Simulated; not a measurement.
# Settings compared: YbBi₂IO₄

The command:

```bash
dft run input.yaml --threads 1 --pin off --max-ram 2560MiB --backend cpu --events-out ev --progress --plain --runs-dir out
```

The input file (plane waves):

```yaml
crystal:
  lattice:
    - [3.843195, 0.0, 0.0]
    - [0.0, 3.843195, 0.0]
    - [0.0, 0.0, 9.469632]
  atoms:
    - { symbol: I, position: [0.0, 0.0, 0.5] }
    - { symbol: Yb, position: [0.0, 0.0, 0.0] }
    - { symbol: Bi, position: [0.5, 0.5, 0.7429] }
    - { symbol: Bi, position: [0.5, 0.5, 0.2571] }
    - { symbol: O, position: [0.5, 0.0, 0.862] }
    - { symbol: O, position: [0.0, 0.5, 0.862] }
    - { symbol: O, position: [0.5, 0.0, 0.138] }
    - { symbol: O, position: [0.0, 0.5, 0.138] }
  symmetry: { tolerance: 0.0003 }
kpoints:
  mp_grid: { grid: [5, 5, 2], shift: [0, 0, 0] }
magnetization:
  spin_polarized: false
scf:
  occupations: { method: fermi_dirac }
hamiltonian:
  pseudopotentials: { kind: paw }
  xc: pbe
basis:
  ecutwfc: 420
output:
  forces: true
  stress: true
  eigenvalues: true
  write_density: true
  write_potential: true
  elf: true
  volumetric_format: npy
relax:
  max_steps: 40
  cell: {}
```

Origin of the cell: a database entry, scaled a little.

The smearing width isn't typed, so it takes its default of 0.1 eV.

Output of this run (shortened):

```
SCF iter   1: F=—  HF=-48374.235519 eV  Δρ=3.01e-3  dr2=9.14e-3
SCF iter   2: F=—  HF=-48374.234755 eV  Δρ=1.27e-3  dr2=7.29e-4  defer=1
SCF iter   3: F=—  HF=-48374.239312 eV  Δρ=4.46e-3  dr2=2.05e-2  defer=1
SCF iter   4: F=—  HF=-48374.234818 eV  Δρ=2.27e-3  dr2=7.62e-3  defer=1
SCF iter   5: F=—  HF=-48374.234452 eV  Δρ=1.80e-3  dr2=4.80e-3  defer=1
[… 2 lines left out …]
SCF iter   8: F=—  HF=-48374.234036 eV  Δρ=3.66e-4  dr2=1.90e-4  defer=1
SCF iter   9: F=—  HF=-48374.234027 eV  Δρ=2.43e-5  dr2=5.87e-7  defer=1
SCF iter  10: F=—  HF=-48374.233991 eV  Δρ=2.12e-5  dr2=4.97e-7  defer=1
SCF iter  11: F=—  HF=-48374.233991 eV  Δρ=2.58e-5  dr2=9.66e-7  defer=1
SCF iter  12: F=-48374.233991 eV  HF=-48374.233991 eV  Δρ=1.52e-6  dr2=1.29e-9
relax step   1: F+E_penalty+E_count = -48374.233991 eV  Δ(F+E_penalty+E_count) = +0.000e0 eV  max|allowed force component| = 4.979e-1 eV/Å  Δτ_max = 0.0000 Å  P = +7.315 GPa  Ω = 139.868 Å³ […]
relax step   2: F+E_penalty+E_count = -48374.436095 eV  Δ(F+E_penalty+E_count) = -2.021e-1 eV  max|allowed force component| = 1.310e-1 eV/Å  Δτ_max = 0.0477 Å  P = -1.698 GPa  Ω = 153.213 Å³ […]
relax step   3: F+E_penalty+E_count = -48374.460615 eV  Δ(F+E_penalty+E_count) = -2.452e-2 eV  max|allowed force component| = 1.509e-2 eV/Å  Δτ_max = 0.0170 Å  P = -0.204 GPa  Ω = 151.068 Å³ […]
relax step   4: F+E_penalty+E_count = -48374.461515 eV  Δ(F+E_penalty+E_count) = -9.003e-4 eV  max|allowed force component| = 7.057e-3 eV/Å  Δτ_max = 0.0024 Å  P = +0.009 GPa  Ω = 150.792 Å³ […]
relax step   5: F+E_penalty+E_count = -48374.498327 eV  Δ(F+E_penalty+E_count) = -3.681e-2 eV  max|allowed force component| = 7.933e-3 eV/Å  Δτ_max = 0.0000 Å  P = +0.370 GPa  Ω = 150.792 Å³  stress off target by 4.06e-1 GPa […]
[… 2 lines left out …]
relax step   8: F+E_penalty+E_count = -48374.497060 eV  Δ(F+E_penalty+E_count) = +1.919e-5 eV  max|allowed force component| = 9.946e-3 eV/Å  Δτ_max = 0.0018 Å  P = -0.023 GPa  Ω = 152.124 Å³ […]
relax step   9: F+E_penalty+E_count = -48374.500161 eV  Δ(F+E_penalty+E_count) = -3.102e-3 eV  max|allowed force component| = 1.026e-2 eV/Å  Δτ_max = 0.0000 Å  P = -0.010 GPa  Ω = 152.124 Å³  stress off target by 1.91e-2 GPa […]
relax step  10: F+E_penalty+E_count = -48374.500140 eV  Δ(F+E_penalty+E_count) = +2.121e-5 eV  max|allowed force component| = 1.598e-2 eV/Å  Δτ_max = 0.0029 Å  P = +0.062 GPa  Ω = 152.124 Å³ […]
relax step  11: F+E_penalty+E_count = -48374.500172 eV  Δ(F+E_penalty+E_count) = -1.059e-5 eV  max|allowed force component| = 4.307e-3 eV/Å  Δτ_max = 0.0014 Å  P = +0.027 GPa  Ω = 152.124 Å³  (12 SCF iters, accepted)
relax step  12: F+E_penalty+E_count = -48374.500172 eV  Δ(F+E_penalty+E_count) = +2.183e-11 eV  max|allowed force component| = 4.304e-3 eV/Å  Δτ_max = 0.0000 Å  P = +0.027 GPa  Ω = 152.124 Å³  stress off target by 3.87e-2 GPa […]
SCF 12 converged in 11 iterations: F = -48374.500172 eV  dr2 = 1.73e-11
basis re-selected at this cell: Δ(F+E_penalty+E_count) = +2.183e-11 eV, ΔP = -0.000 GPa vs the last step (what re-selecting the basis moved, of the pressure what is left beyond the Pulay corr […]
SCF converged after 11 iterations
Free energy (F): -48374.500172 eV
Harris-Foulkes:  -48374.500172 eV  (|F-HF|=2.91e-11)
Internal energy: -48374.222064 eV  (E = F + TS)
E sigma→0 (E₀):  -48374.361118 eV
Entropy (-TS):   -0.278107 eV (-34.763 meV/atom)
Fermi energy:    9.538405 eV
--- Per-component energies (eV) ---
  E_band       = -498.487553
  E_kinetic    = 1855.250093
  E_local      = -14313.736217  (includes V_loc(G=0)·N_el)
  E_nonlocal   = 1746.957254
  E_hartree    = 6101.792934
  E_xc         = -896.224120
  E_vxc        = -1006.131275  (∫ρ·V_xc dr)
  E_paw        = -34109.887957  (= ΣΔE_a)
  E_vpaw       = -984.421770  (= ΣTr[D̂ρ^β])
  E_aug_tail   = 0.008878  (compensation charges beyond the density's cutoff)
  E_ewald      = -8758.382929
  E_smearing   = -0.278107  (= −TS)
  Σ components = -48374.500172   (vs F -48374.500172, Δ=0.00e0)
--- Forces (eV/Å), atoms counted from 1 ---
  atom   1  I      0.000000     0.000000     0.000000
  atom   2  Yb     0.000000     0.000000     0.000000
  atom   3  Bi     0.000000    -0.000000    -0.004304
  atom   4  Bi    -0.000000     0.000000     0.004304
  atom   5  O     -0.000000     0.000000     0.001278
  atom   6  O     -0.000000    -0.000000     0.001278
  atom   7  O     -0.000000     0.000000    -0.001278
  atom   8  O     -0.000000     0.000000    -0.001278
  max |Σ_I F_I| component: 0.0 eV/Å
--- Stress (GPa, compression-positive) ---
        0.020795       0.000000       0.000000
        0.000000       0.020795      -0.000000
        0.000000      -0.000000       0.038705
  P = ⅓ Tr σ = 0.0268 GPa (0.268 kbar)
--- Relaxed structure (9 steps of the walk, 8 accepted, 3 SCFs on fresh bases) ---
  F+E_penalty+E_count = -48374.500172 eV   max|allowed force component| = 4.304e-3 eV/Å   (the final SCF, on the basis selected at the relaxed cell)
  cell:  # Å, volume = 152.1235 Å³
    - [3.930815, 0.0, 0.0]
    - [0.0, 3.930815, 0.0]
    - [0.0, 0.0, 9.845352]
  atoms:
    - { symbol: I, position: [0.0, 0.0, 0.5] }
    - { symbol: Yb, position: [0.0, 0.0, 0.0] }
    - { symbol: Bi, position: [0.500000, 0.500000, 0.748134] }
    - { symbol: Bi, position: [0.500000, 0.500000, 0.251866] }
    - { symbol: O, position: [0.500000, 0.0, 0.859733] }
    - { symbol: O, position: [0.0, 0.500000, 0.859733] }
    - { symbol: O, position: [0.500000, 0.0, 0.140267] }
    - { symbol: O, position: [0.0, 0.500000, 0.140267] }
```

The same input was run again with these changes:

1. `basis.ecutrho_ratio` default → 6; `hamiltonian.hubbard` default → { sites: [{ species: Yb, l: f, u_eff: 3.0 }], double_counting: amf }
2. `hamiltonian.xc` pbe → revpbe; `hamiltonian.hubbard` default → { sites: [{ species: Yb, l: f, u_eff: 4.0 }], double_counting: fll }
3. `scf.occupations.method` fermi_dirac → gaussian; `scf.occupations.width` default → 0.15; `hamiltonian.hubbard` default → { sites: [{ species: Yb, l: f, u_eff: 5.0 }], double_counting: amf }
4. `hamiltonian.xc` pbe → rpbe

| run | end | SCF iterations | volume (Å³/atom) | max force component (eV/Å) | moment (μB) | ΔE(σ→0) (meV/atom) |
| --- | --- | --- | --- | --- | --- | --- |
| base | converged | 131 | 19.02 | 0.004 | – | 0 |
| 1 | converged | 126 | 18.91 | 0.009 | – | – |
| 2 | converged | 150 | 20.06 | 0.001 | – | – |
| 3 | converged | 135 | 18.77 | 0.000 | – | – |
| 4 | converged | 125 | 20.04 | 0.000 | – | – |

Energies are compared only where functional, datasets, charge and starting cell are the same.

Caveats of the base run: f shells without a U or exact exchange are poorly placed; no spin polarisation, so a magnetic state may lie lower; no spin-orbit coupling, though heavy elements are present; the k mesh is coarse if the cell is a metal; the relaxation held the start's symmetry, so the end may be a saddle point.

Run 2: forces of this functional can be a tenth off on datasets made under PBE.
Run 4: forces of this functional can be a tenth off on datasets made under PBE.

The base run took 49 s on 1 thread of AMD EPYC 9R45 96-Core Processor (Zen 5) (shared host), peak memory 0.54 GiB, from the program's own first density.
